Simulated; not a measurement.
The system is ZrSeS.

```
Zr Se S
1.0
     3.75002    0.00000    0.00000
    -1.87501    3.24762    0.00000
     0.00000    0.00000    6.23482
Zr Se S
1 1 1
Cartesian
  0.0000 0.0000 0.0780
  1.8750 1.0825 4.6972
  0.0000 2.1651 1.4596
```

The cell comes from a database or a generator and needn't be the stable form of this composition.

```yaml
Program: an electronic-structure code
Task: relaxation of cell and atoms
Functional: PBEsol
Dispersion: D4
Potentials_or_basis: built-in PAW
Cutoff: "420 eV (not typed: the program's choice for these potentials)"
k_mesh: 8 × 8 × 5
Occupations: fermi-dirac, width 0.05 eV
Spin: no spin polarisation
```

At the start: volume 25.31 Å³/atom.

Problem. Where does the relaxation end?

Solution. It ends after 7 steps and the volume is 22.50 Å³/atom (-11.1 %); space group P3m1 (No. 156, to 0.05 Å).

Step by step:
```tsv
step	energy change (eV)	largest force (eV/Å)	volume (Å³)
1	0.0000	0.1783	75.93
2	-0.0367	0.0153	66.36
3	-0.0738	0.0449	68.59
4	-0.0782	0.0249	67.45
5	-0.0783	0.0137	67.51
6	-0.0783	0.0014	67.50
7	-0.0776	0.0013	67.50
```

Final structure:
```cif
data_structure
_symmetry_space_group_name_H-M 'P 1'
_symmetry_Int_Tables_number 1
_cell_length_a 3.6556
_cell_length_b 3.6556
_cell_length_c 5.8323
_cell_angle_alpha 90.000
_cell_angle_beta 90.000
_cell_angle_gamma 120.000
_cell_volume 67.50
loop_
_atom_site_label
_atom_site_type_symbol
_atom_site_fract_x
_atom_site_fract_y
_atom_site_fract_z
_atom_site_occupancy
Zr1 Zr 0.00000 0.00000 0.01342 1
Se1 Se 0.66667 0.33333 0.73210 1
S1 S 0.33333 0.66667 0.25448 1
```

Caveat: the plane-wave basis is chosen anew once the cell has moved, so the energies of steps on either side of that aren't comparable; the PAW data sets come from PBE, with cores solved anew for the run's functional, which leaves a small shift of forces and pressure.

Time and hardware: the PBEsol+D4 cell relaxation behind this (3 atoms in its input) took 82 s on 2 threads of Intel Xeon at 2.5 GHz (Skylake/Cascade Lake), with a peak memory of 0.47 GiB. The command was `dft run input.yaml --threads 2 --pin off --max-ram 5632MiB --backend cpu --events-out ev --progress --plain --runs-dir out`. The host was shared with other jobs. The program was a development build.
